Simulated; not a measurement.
# Cu (Fm-3m): a series of runs

The runs below take Cu through relaxation of cell and atoms, with PBE+D3(BJ), PBE+D4, PBEsol+D3(BJ), PBEsol+D4.

All numbers are computed with an electronic-structure code; they aren't measurements. Logs are shortened: lines on timing, memory, paths and dates and some standing lists are left out, and cuts for length are marked.

### Step 1. The crystal as given

It takes space group Fm-3m (No. 225, cubic). Conventional cell: a = 3.615 Å, b = 3.615 Å, c = 3.615 Å, α = 90.00°, β = 90.00°, γ = 90.00°. Cu (site symmetry m-3m) has 12 Cu at 2.56 Å as nearest neighbours.

### Step 2. Relaxation of cell and atoms, PBE+D3(BJ)

input.yaml reads:

```yaml
crystal:
  lattice:
    - [0.0, 1.8075, 1.8075]
    - [1.8075, 0.0, 1.8075]
    - [1.8075, 1.8075, 0.0]
  atoms:
    - { symbol: Cu, position: [0.0, 0.0, 0.0] }
hamiltonian:
  xc: pbe
  pseudopotentials: { kind: paw }
  dispersion: d3bj
kpoints:
  mp_grid: { grid: [13, 13, 13] }
scf:
  occupations: { method: fermi_dirac, width: 0.05 }
output:
  forces: true
  stress: true
  eigenvalues: true
relax:
  f_tol: 0.01
  max_steps: 40
  cell: { stress_tol: 0.05 }
```

Potentials or basis: built-in PAW.

The run is started by

```console
dft run input.yaml --threads 2 --pin off --max-ram 5632MiB --backend cpu --events-out ev --progress --plain --runs-dir out
```

Standard output:

```text
Warning: RAYON_NUM_THREADS=2 ignored (pool sized by the plan → 2); use --threads N
Engine: dft, x86_64-unknown-linux-gnu
Pseudopotentials: kind: paw
Pseudopotential: Cu, paw, valence charge 19, recommended cutoff 420 eV (normal), Cu.paw
Functional definition: PBE
  parameter kappa = 0.804
  parameter beta = 0.06672455060314922
  exchange = pbe_x(kappa = kappa, mu = beta*pi^2/3)
  correlation = pbe_c(beta = beta)
Crystal: 1 atoms, lattice volume = 11.810 Å³
Basis set: ecut = 420 eV, 259 PW (Γ), exchange–correlation on 36×36×36 points (8 copies of the dense FFT grid, shifted against one another)
Bands: 14, of which v1, the nominal top of the filled ones, is band 10 counted from 1 (9 counted from 0)
Symmetry: 48 space group operations
Space group: Fm-3m (ITA 225), of the structure as read, at distance tolerance 2.3e-5 Å
k-points: 84 of 2197
Non-local potential: Cu, projectors of the file, l = 0: 3, l = 1: 2, l = 2: 3, l = 3: 1
PAW form: soft (Blöchl's): semilocal exchange-correlation on the pseudo side does not see the compensation charge
PAW one-centre angular grid: Cu, 590 points (default); XC on 64 Gauss nodes
Initial density: superposition of atomic densities (neutral atoms: chi_scale 0, normalization atom), corrected by the library's trained network
Initial wavefunctions: pseudopotential atomic-orbital guess
Functional: x = pbe(κ = 0.804, μ = 0.2195149727645171), c = pbe(β = 0.06672455060314922)
SCF iter   1: F=—  HF=-6625.758810 eV  |F-HF|=—  |Δ(HF+E_count)|=         —  Δρ=7.24e-4  dr2=1.37e-5  ethr=1.77e-3  ⟨swp⟩=5.7  Hψ=5943  notcnv=0
preconditioner: auto → none  [insulator: Δε(μ)=0.196 eV  Ē_g=17.015 eV  σ=0.050 eV  W_gap=0.53  n_scr=0 (ndim 8)  ℏωp=35.8 eV  f_vac=0.000  D(μ)=0.32/eV (n_scr^D=0)  ε∞_Penn≈5.4]
SCF iter   2: F=—  HF=-6625.758932 eV  |F-HF|=—  |Δ(HF+E_count)|=   1.22e-4  Δρ=3.88e-4  dr2=4.86e-6  ethr=7.23e-8  ⟨swp⟩=3.2  Hψ=3098  notcnv=0
SCF iter   3: F=—  HF=-6625.758944 eV  |F-HF|=—  |Δ(HF+E_count)|=   1.25e-5  Δρ=1.48e-4  dr2=6.78e-7  ethr=2.56e-8  ⟨swp⟩=2.0  Hψ=1595  notcnv=0
iter 4 did not close the SCF: its close was put off for the readings that it lacked (scf_convergence_deferred on its scf_iter line)
SCF iter   4: F=-6625.758946 eV  HF=-6625.758946 eV  |F-HF|=3.10e-9  |Δ(HF+E_count)|=   1.65e-6  Δρ=8.92e-6  dr2=1.79e-9  ethr=3.57e-9  ⟨swp⟩=2.2  Hψ=1592  notcnv=0
iter 5 did not close the SCF: its close was put off for the readings that it lacked (scf_convergence_deferred on its scf_iter line)
SCF iter   5: F=-6625.758946 eV  HF=-6625.758946 eV  |F-HF|=9.87e-10  |Δ(HF+E_count)|=   6.52e-9  Δρ=1.96e-6  dr2=1.23e-10  ethr=9.42e-12  ⟨swp⟩=2.0  Hψ=1870  notcnv=0
SCF iter   6: F=-6625.758946 eV  HF=-6625.758946 eV  |F-HF|=9.09e-13  |Δ(HF+E_count)|=  6.37e-12  Δρ=7.24e-8  dr2=2.61e-13  ethr=1.00e-12  ⟨swp⟩=1.6  Hψ=3759  notcnv=0
SCF 1 converged in 6 iterations: F = -6625.758946 eV  dr2 = 2.61e-13
relax step   1: F+E_penalty+E_count = -6625.75894588 eV  Δ(F+E_penalty+E_count) = +0.000e0 eV  max|allowed force component| = 0.000e0 eV/Å  Δτ_max = 0.0000 Å  P = -6.561 GPa  Ω = 11.810 Å³  (6 SCF iters, dr2 threshold 1.00e-7 eV, accepted)
Crystal: 1 atoms, lattice volume = 11.546 Å³
Basis set: ecut = 420 eV, 229 PW (Γ), exchange–correlation on 36×36×36 points (8 copies of the dense FFT grid, shifted against one another)
Initial density: handed on by an earlier stage of this run
Initial wavefunctions: those handed on with the density
iter 1 solved again at ethr=2.75e-5 eV; its pass at ethr=3.10e-3 eV (dr2=5.23e-3 eV) is discarded
SCF iter   1: F=—  HF=-6625.768549 eV  |F-HF|=—  |Δ(HF+E_count)|=         —  Δρ=8.37e-3  dr2=5.15e-3  ethr=2.75e-5  ⟨swp⟩=1.0  Hψ=7773  notcnv=0
preconditioner: auto → none  [insulator: Δε(μ)=0.188 eV  Ē_g=17.236 eV  σ=0.050 eV  W_gap=0.53  n_scr=0 (ndim 8)  ℏωp=36.2 eV  f_vac=0.000  D(μ)=0.33/eV (n_scr^D=0)  ε∞_Penn≈5.4]
SCF iter   2: F=—  HF=-6625.767463 eV  |F-HF|=—  |Δ(HF+E_count)|=   1.09e-3  Δρ=6.62e-4  dr2=2.97e-5  ethr=2.71e-5  ⟨swp⟩=2.8  Hψ=1915  notcnv=0
SCF iter   3: F=—  HF=-6625.767416 eV  |F-HF|=—  |Δ(HF+E_count)|=   4.62e-5  Δρ=4.66e-4  dr2=2.09e-5  ethr=1.56e-7  ⟨swp⟩=2.0  Hψ=1881  notcnv=0
SCF iter   4: F=—  HF=-6625.767410 eV  |F-HF|=—  |Δ(HF+E_count)|=   6.50e-6  Δρ=5.37e-5  dr2=8.21e-8  ethr=1.10e-7  ⟨swp⟩=2.4  Hψ=1665  notcnv=0
iter 5 did not close the SCF: its close was put off for the readings that it lacked (scf_convergence_deferred on its scf_iter line)
[... 46 lines left out ...]
SCF iter   2: F=—  HF=-6625.769760 eV  |F-HF|=—  |Δ(HF+E_count)|=   1.21e-6  Δρ=1.00e-5  dr2=5.95e-9  ethr=5.72e-9  ⟨swp⟩=2.2  Hψ=1606  notcnv=0
iter 3 did not close the SCF: its close was put off for the readings that it lacked (scf_convergence_deferred on its scf_iter line)
SCF iter   3: F=-6625.769760 eV  HF=-6625.769760 eV  |F-HF|=2.92e-9  |Δ(HF+E_count)|=   9.81e-9  Δρ=6.90e-6  dr2=4.47e-9  ethr=3.13e-11  ⟨swp⟩=2.0  Hψ=1954  notcnv=0
iter 4 did not close the SCF: its close was put off for the readings that it lacked (scf_convergence_deferred on its scf_iter line)
SCF iter   4: F=-6625.769760 eV  HF=-6625.769760 eV  |F-HF|=6.00e-11  |Δ(HF+E_count)|=   1.15e-9  Δρ=8.90e-7  dr2=2.10e-11  ethr=2.35e-11  ⟨swp⟩=2.4  Hψ=1643  notcnv=0
iter 5 did not close the SCF: its close was put off for the readings that it lacked (scf_convergence_deferred on its scf_iter line)
SCF iter   5: F=-6625.769760 eV  HF=-6625.769760 eV  |F-HF|=0.00e0  |Δ(HF+E_count)|=  8.00e-11  Δρ=5.81e-8  dr2=1.99e-13  ethr=1.00e-12  ⟨swp⟩=2.0  Hψ=1654  notcnv=0
SCF iter   6: F=-6625.769760 eV  HF=-6625.769760 eV  |F-HF|=0.00e0  |Δ(HF+E_count)|=    0.00e0  Δρ=4.76e-9  dr2=6.28e-16  ethr=1.00e-12  ⟨swp⟩=1.0  Hψ=2691  notcnv=0
SCF 6 converged in 6 iterations: F = -6625.769760 eV  dr2 = 6.28e-16
relax step   6: F+E_penalty+E_count = -6625.76976037 eV  Δ(F+E_penalty+E_count) = +2.655e-6 eV  max|allowed force component| = 0.000e0 eV/Å  Δτ_max = 0.0000 Å  P = +0.000 GPa  Ω = 11.305 Å³  energy of the carried Pulay correction = -3.312e-6 eV  (6 SCF iters, dr2 threshold 7.71e-9 eV, accepted)
iter 1 solved again at ethr=4.23e-11 eV; its pass at ethr=3.10e-3 eV (dr2=8.03e-9 eV) is discarded
SCF iter   1: F=—  HF=-6625.769761 eV  |F-HF|=—  |Δ(HF+E_count)|=         —  Δρ=1.49e-7  dr2=1.28e-12  ethr=4.23e-11  ⟨swp⟩=4.4  Hψ=10381  notcnv=0
preconditioner: auto → none  [insulator: Δε(μ)=0.195 eV  Ē_g=17.542 eV  σ=0.050 eV  W_gap=0.55  n_scr=0 (ndim 8)  ℏωp=36.6 eV  f_vac=0.000  D(μ)=0.33/eV (n_scr^D=0)  ε∞_Penn≈5.4]
iter 2 did not close the SCF: its close was put off for the readings that it lacked (scf_convergence_deferred on its scf_iter line)
SCF iter   2: F=-6625.769760 eV  HF=-6625.769760 eV  |F-HF|=0.00e0  |Δ(HF+E_count)|=   9.78e-7  Δρ=1.46e-7  dr2=1.26e-12  ethr=1.00e-12  ⟨swp⟩=1.1  Hψ=1206  notcnv=0
iter 3 did not close the SCF: its close was put off for the readings that it lacked (scf_convergence_deferred on its scf_iter line)
SCF iter   3: F=-6625.769760 eV  HF=-6625.769760 eV  |F-HF|=2.73e-12  |Δ(HF+E_count)|=  2.73e-12  Δρ=6.48e-8  dr2=2.48e-13  ethr=1.00e-12  ⟨swp⟩=1.0  Hψ=1176  notcnv=0
iter 4 did not close the SCF: its close was put off for the readings that it lacked (scf_convergence_deferred on its scf_iter line)
SCF iter   4: F=-6625.769760 eV  HF=-6625.769760 eV  |F-HF|=0.00e0  |Δ(HF+E_count)|=  1.82e-12  Δρ=3.70e-8  dr2=7.97e-14  ethr=1.00e-12  ⟨swp⟩=1.0  Hψ=1176  notcnv=0
iter 5 did not close the SCF: its close was put off for the readings that it lacked (scf_convergence_deferred on its scf_iter line)
SCF iter   5: F=-6625.769760 eV  HF=-6625.769760 eV  |F-HF|=0.00e0  |Δ(HF+E_count)|=    0.00e0  Δρ=1.63e-8  dr2=1.52e-14  ethr=1.00e-12  ⟨swp⟩=1.0  Hψ=1176  notcnv=0
SCF iter   6: F=-6625.769760 eV  HF=-6625.769760 eV  |F-HF|=9.09e-13  |Δ(HF+E_count)|=  9.09e-13  Δρ=2.15e-9  dr2=2.75e-16  ethr=1.00e-12  ⟨swp⟩=2.2  Hψ=3520  notcnv=0
SCF 7 converged in 6 iterations: F = -6625.769760 eV  dr2 = 2.75e-16
relax step   7: F+E_penalty+E_count = -6625.76976037 eV  Δ(F+E_penalty+E_count) = +0.000e0 eV  max|allowed force component| = 0.000e0 eV/Å  Δτ_max = 0.0000 Å  P = +0.001 GPa  Ω = 11.305 Å³  stress off target by 8.56e-4 GPa  SCF on the basis re-selected at this cell (its energy is not comparable with the rows above)  (6 SCF iters)
basis re-selected at this cell: Δ(F+E_penalty+E_count) = +0.000e0 eV, ΔP = +0.001 GPa vs the last step (what re-selecting the basis moved, of the pressure what is left beyond the Pulay correction that the steps carried, after the strain that the cell walked since its last selection, with what the two solves' SCF thresholds leave and, on support functions, any second-order correction that the steps lacked; it is no measure of the basis error at this ecutwfc). This SCF's stress stands 8.56e-4 GPa from its target on what of the cell is left free (relax.cell.stress_tol is 5.00e-2 GPa) and its largest allowed force component is 0.00e0 eV/Å (relax.f_tol is 1.00e-2 eV/Å): within both
SCF converged after 6 iterations
Free energy (F): -6625.769760 eV
Harris-Foulkes:  -6625.769760 eV  (|F-HF|=9.09e-13)
Internal energy: -6625.767043 eV  (E = F + TS)
E sigma→0 (E₀):  -6625.768402 eV
Entropy (-TS):   -0.002718 eV (-2.718 meV/atom)
Fermi energy:    17.922081 eV
--- Per-component energies (eV) ---
  E_band       = -343.428716
  E_kinetic    = 300.539135
  E_local      = -3969.191325  (includes V_loc(G=0)·N_el)
  E_nonlocal   = 389.188645
  E_hartree    = 1751.360275
  E_xc         = -90.002096
  E_vxc        = -116.179482  (∫ρ·V_xc dr)
  E_paw        = -1662.173123  (= ΣΔE_a)
  E_vpaw       = -450.506475  (= ΣTr[D̂ρ^β])
  E_aug_tail   = 0.000239  (compensation charges beyond the density's cutoff)
  E_ewald      = -3344.878527
  E_disp       = -0.610266  (pairwise vdW)
  E_smearing   = -0.002718  (= −TS)
  E_closure    = 0.000000  (closes the sum)
  Σ components = -6625.769760   (vs F -6625.769760, Δ=0.00e0)
--- Forces (eV/Å), atoms counted from 1 ---
  atom   1  Cu     0.00000000    -0.00000000     0.00000000
  max |Σ_I F_I| component: 1.31e-31 eV/Å
--- Stress (GPa, compression-positive) ---
        0.000856       0.000000       0.000000
        0.000000       0.000856      -0.000000
        0.000000       0.000000       0.000856
  P = ⅓ Tr σ = 0.0009 GPa (0.009 kbar)
--- Band table (eV; the first three rows and the last of 84) ---
  k-point 0: bands = ["-94.9585", "-52.2587", "-52.2587", "-52.2587", "7.9802", "14.5886", "14.5886", "14.5886", "15.4804", "15.4804", "40.6921", "43.5301", "43.5301", "43.5301"]
  k-point 1: bands = ["-94.9575", "-52.2660", "-52.2597", "-52.2597", "8.2027", "14.5395", "14.6317", "14.6317", "15.4637", "15.4637", "39.3185", "41.7275", "42.9105", "42.9105"]
  k-point 2: bands = ["-94.9548", "-52.2863", "-52.2628", "-52.2628", "8.8541", "14.4187", "14.7247", "14.7247", "15.4479", "15.4479", "35.4572", "41.2432", "41.9838", "41.9838"]
  k-point 83: bands = ["-94.9362", "-52.3488", "-52.3384", "-52.3062", "13.3792", "13.8916", "14.1484", "15.4476", "16.2175", "22.7406", "24.7437", "26.7768", "27.3810", "45.4755"]
--- Relaxed structure (5 steps of the walk, 5 accepted, 2 SCFs on fresh bases) ---
  F+E_penalty+E_count = -6625.76976037 eV   max|allowed force component| = 0.000e0 eV/Å   (the final SCF, on the basis selected at the relaxed cell)
  cell:  # Å, volume = 11.3048 Å³
    - [-1.5763807884583294e-34, 1.7813322688856854, 1.7813322688856854]
    - [1.7813322688856856, -5.847735493846574e-34, 1.7813322688856854]
    - [1.7813322688856856, 1.7813322688856854, -1.142477948000808e-34]
  atoms:
    - { symbol: Cu, position: [0.0, 0.0, 0.0] }
```

Run time: 2.2 s. Hardware: 2 threads of Intel Xeon 6975P-C (Granite Rapids), shared host; peak memory 0.36 GiB.

Results:

```
Free energy                            : -6625.7698 eV
Relaxed volume                         : 11.30 Å³/atom
Relaxed cell                           : a = 2.519 Å, b = 2.519 Å, c = 2.519 Å, α = 60.00°, β = 60.00°, γ = 60.00°
Space group after relaxing (to 0.05 Å) : Fm-3m (No. 225)
Energy gained by relaxing              : 10.8 meV/atom
Ionic steps                            : 7
Pressure after relaxing                : 0.0 GPa
Band gap on the k mesh                 : none (metal or under the smearing width)
```

Step by step:
```
step  energy change (eV)  largest force (eV/Å)  volume (Å³)
   1              0.0000                0.0000        11.81
   2             -0.0085                0.0000        11.55
   3             -0.0113                0.0000        11.28
   4             -0.0113                0.0000        11.30
   5             -0.0108                0.0000        11.30
   6             -0.0108                0.0000        11.30
   7             -0.0108                0.0000        11.30
```

Final structure:
```
Cu
1.0
     0.00000    1.78133    1.78133
     1.78133    0.00000    1.78133
     1.78133    1.78133    0.00000
Cu
1
Direct
  0.00000 0.00000 0.00000
```

Caveat: the plane-wave basis is chosen anew once the cell has moved, so the energies of steps on either side of that aren't comparable; pairwise dispersion overbinds metals, which lowers pressure and volume.

### Step 3. Relaxation of cell and atoms, PBE+D4

input.yaml, as its differences from that of step 2:

```diff
@@ -10,3 +10,3 @@
   pseudopotentials: { kind: paw }
-  dispersion: d3bj
+  dispersion: d4
 kpoints:
@@ -19,2 +19,6 @@
   eigenvalues: true
+  write_density: true
+  write_potential: true
+  elf: true
+  volumetric_format: npy
 relax:
```

Potentials or basis: built-in PAW.

The run is started by

```console
dft run input.yaml --threads 2 --pin off --max-ram 5632MiB --backend cpu --events-out ev --progress --plain --runs-dir out
```

Run time: 2.2 s. Hardware: 2 threads of Intel Xeon 6975P-C (Granite Rapids), shared host; peak memory 0.36 GiB.

The run converged. Its results:

| Item | Value |
| --- | --- |
| Free energy | -6625.7436 eV |
| Relaxed volume | 11.39 Å³/atom |
| Relaxed cell | a = 2.526 Å, b = 2.526 Å, c = 2.526 Å, α = 60.00°, β = 60.00°, γ = 60.00° |
| Space group after relaxing (to 0.05 Å) | Fm-3m (No. 225) |
| Energy gained by relaxing | 7.2 meV/atom |
| Ionic steps | 5 |
| Pressure after relaxing | 0.0 GPa |
| Band gap on the k mesh | none (metal or under the smearing width) |

Step by step:
```tsv
step	energy change (eV)	largest force (eV/Å)	volume (Å³)
1	0.0000	0.0000	11.81
2	-0.0057	0.0000	11.59
3	-0.0075	0.0000	11.38
4	-0.0075	0.0000	11.39
5	-0.0072	0.0000	11.39
```

Final structure:
```
Cu
1.0
     0.00000    1.78605    1.78605
     1.78605    0.00000    1.78605
     1.78605    1.78605    0.00000
Cu
1
Direct
  0.00000 0.00000 0.00000
```

Levels at points of the mesh, in eV from the Fermi level:
| k point | band 8 | band 9 | band 10 | band 11 | band 12 | band 13 |
| --- | --- | --- | --- | --- | --- | --- |
| (0.00, 0.00, 0.00) | -3.31 | -2.43 | -2.43 | 22.71 | 25.48 | 25.48 |

Caveat: the plane-wave basis is chosen anew once the cell has moved, so the energies of steps on either side of that aren't comparable; pairwise dispersion overbinds metals, which lowers pressure and volume.

### Step 4. Relaxation of cell and atoms, PBEsol+D3(BJ)

input.yaml, as its differences from that of step 3:

```diff
@@ -8,5 +8,5 @@
 hamiltonian:
-  xc: pbe
+  xc: pbesol
   pseudopotentials: { kind: paw }
-  dispersion: d4
+  dispersion: d3bj
 kpoints:
@@ -19,6 +19,2 @@
   eigenvalues: true
-  write_density: true
-  write_potential: true
-  elf: true
-  volumetric_format: npy
 relax:
```

The run is started by

```console
dft run input.yaml --threads 2 --pin off --max-ram 5632MiB --backend cpu --events-out ev --progress --plain --runs-dir out
```

Run time: 2.5 s. Hardware: 2 threads of Intel Xeon 6975P-C (Granite Rapids), shared host; peak memory 0.35 GiB.

Results (log left out):

```yaml
Free_energy: -6589.3362 eV
Relaxed_volume: 10.81 Å³/atom
Relaxed_cell: a = 2.482 Å, b = 2.482 Å, c = 2.482 Å, α = 60.00°, β = 60.00°, γ = 60.00°
Space_group_after_relaxing_to_0.05_Å: Fm-3m (No. 225)
Energy_gained_by_relaxing: 47.1 meV/atom
Ionic_steps: 8
Pressure_after_relaxing: 0.0 GPa
Band_gap_on_the_k_mesh: none (metal or under the smearing width)
```

Step by step:
```tsv
step	energy change (eV)	largest force (eV/Å)	volume (Å³)
1	0.0000	0.0000	11.81
2	-0.0369	0.0000	11.26
3	-0.0476	0.0000	10.71
4	-0.0480	0.0000	10.81
5	-0.0480	0.0000	10.80
6	-0.0471	0.0000	10.80
7	-0.0471	0.0000	10.81
8	-0.0471	0.0000	10.81
```

Final structure:
```yaml
crystal:
  lattice:
    - [0.00000, 1.75479, 1.75479]
    - [1.75479, 0.00000, 1.75479]
    - [1.75479, 1.75479, 0.00000]
  atoms:
    - { symbol: Cu, position: [0.00000, 0.00000, 0.00000] }
```

Levels at points of the mesh, in eV from the Fermi level:
```tsv
k point	band 6	band 7	band 8	band 9	band 10	band 11	band 12	band 13	band 14
(0.00, 0.00, 0.00)	-3.48	-3.48	-3.48	-2.51	-2.51	23.11	26.29	26.29	26.29
```

Caveat: the plane-wave basis is chosen anew once the cell has moved, so the energies of steps on either side of that aren't comparable; pairwise dispersion overbinds metals, which lowers pressure and volume; the PAW data sets come from PBE, with cores solved anew for the run's functional, which leaves a small shift of forces and pressure.

(Continued in part 2 of 2.)
